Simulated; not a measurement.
## Ta₂O₅: Electric field gradients

The cell is a computed structure from the Materials Project (it need not be an observed phase), taken as it stands.

```
Ta O
1.0
     6.92468    0.00000    0.00000
     3.27248    6.36051    0.00000
     0.10589    3.74801    6.24436
Ta O
6 15
Cartesian
  5.0298 6.4472 0.2174
  3.5538 7.2291 6.0614
  5.4029 3.8007 5.9929
  3.4393 4.8982 3.2462
  6.7802 5.2730 2.7849
  6.8333 2.9477 0.1330
  3.5536 9.2243 5.5875
  3.5226 6.6031 4.2840
  4.9434 5.8855 2.1825
  1.9763 2.0485 0.2331
  5.5231 8.0866 6.1726
  3.4844 3.6498 1.8066
  2.8192 3.8998 4.7620
  6.9458 6.3042 1.0070
  7.0037 6.2004 4.4749
  4.8756 2.0166 0.0737
  8.3775 8.1519 5.9978
  5.3355 4.2195 4.1176
  8.6969 5.5135 2.5576
  6.9115 3.5263 2.0437
  6.8409 0.9497 0.7099
```

Atom numbers follow the list; atoms alike are taken as one site, whose name carries the number of the first.

Level of theory: DFT, r2SCAN, plane waves and PAW (field gradients read without the response of the frozen cores, which leaves them typically 4 to 6 % off), scalar-relativistic, 500 eV cutoff, Γ-centred 4×5×4 k-points, Fermi–Dirac smearing 0.02 eV.

V_zz is the principal component of the electric field gradient with the largest magnitude, η = (V_xx − V_yy)/V_zz and C_Q = eQV_zz/h. ν_Q = 3|C_Q|/[2I(2I − 1)].

¹⁸¹Ta: I = 7/2, Q = 3170 mb; 17O: I = 5/2, Q = -25.58 mb. Quadrupole moments are those of Pyykkö's year-2017 table.

Task: What field gradients does the calculation give at each kind of site?

Result: 

```csv
site,atoms (order as listed),first shell,C_Q (MHz),η,ν_Q (MHz)
Ta1,1,7 O at 1.95–2.16 Å,1200,0.49,85.7
Ta2,2,7 O at 1.88–2.30 Å,-2755,0.57,197
Ta3,3,6 O at 1.92–2.07 Å,2699,0.90,193
Ta4,4,6 O at 1.91–2.19 Å,-2176,0.22,155
Ta5,5,6 O at 1.90–2.23 Å,2995,0.38,214
Ta6,6,7 O at 1.97–2.26 Å,-1673,0.55,120
O7,7,3 Ta at 2.05–2.07 Å,1.35,0.58,0.203
O8,8,"2 Ta at 1.88–2.00 Å, angle 141°",-0.721,0.52,0.108
O9,9,3 Ta at 2.03–2.09 Å,2.49,0.21,0.373
O10,10,3 Ta at 1.97–2.26 Å,2.51,0.37,0.376
O11,11,3 Ta at 2.00–2.16 Å; also 1 Ta at 3.30 Å,2.83,0.52,0.424
O12,12,"2 Ta at 1.91–2.00 Å, angle 144°",-1.02,0.99,0.153
O13,13,"2 Ta at 1.92–1.95 Å, angle 150°; also 1 Ta at 2.86 Å",2.34,0.86,0.351
O14,14,3 Ta at 2.06–2.08 Å,3.56,0.46,0.534
O15,15,"2 Ta at 1.94–1.97 Å, angle 164°",2.45,0.85,0.367
O16,16,3 Ta at 2.03–2.17 Å,3.41,0.33,0.512
O17,17,3 Ta at 2.03–2.30 Å,2.55,0.56,0.383
O18,18,3 Ta at 1.92–2.23 Å,2.87,0.92,0.430
O19,19,"2 Ta at 1.91–1.95 Å, angle 141°; also 1 Ta at 2.95 Å",2.98,0.53,0.447
O20,20,"2 Ta at 1.90–2.00 Å, angle 129°",-2.21,0.16,0.331
O21,21,3 Ta at 2.03–2.09 Å,1.70,0.42,0.255
```

At O9, O10, O11, O14 and O16 V_zz stands upright on the plane through its three neighbours (within 9°) in each case. At Ta2 V_zz points along its shortest bond, to O (within 5°). At O19 V_zz stands upright on the plane of its two bonds (within 5°).

At this cell the r2SCAN pressure is -7 GPa, so with r2SCAN the cell would shrink if it were relaxed. The entry's cell may itself be off. The largest force is 0.4 eV/Å, so the atoms aren't at the calculated equilibrium and relaxing them would move these values. Without spin–orbit coupling the gradients at and beside Ta can be off by some per cent, at some sites by more. Where η is near 1 the sign of V_zz means little.

The run took 4.4 min of wall time (4.4 min of CPU time) and 1.7 GiB at its peak, on 1 thread of Intel Xeon Platinum 8259CL CPU @ 2.50GHz (Skylake/Cascade Lake) (x86_64; 16 cores open to the job, memory cap 3.0 GiB, no GPU), a shared host with a load of 0.3 a core.
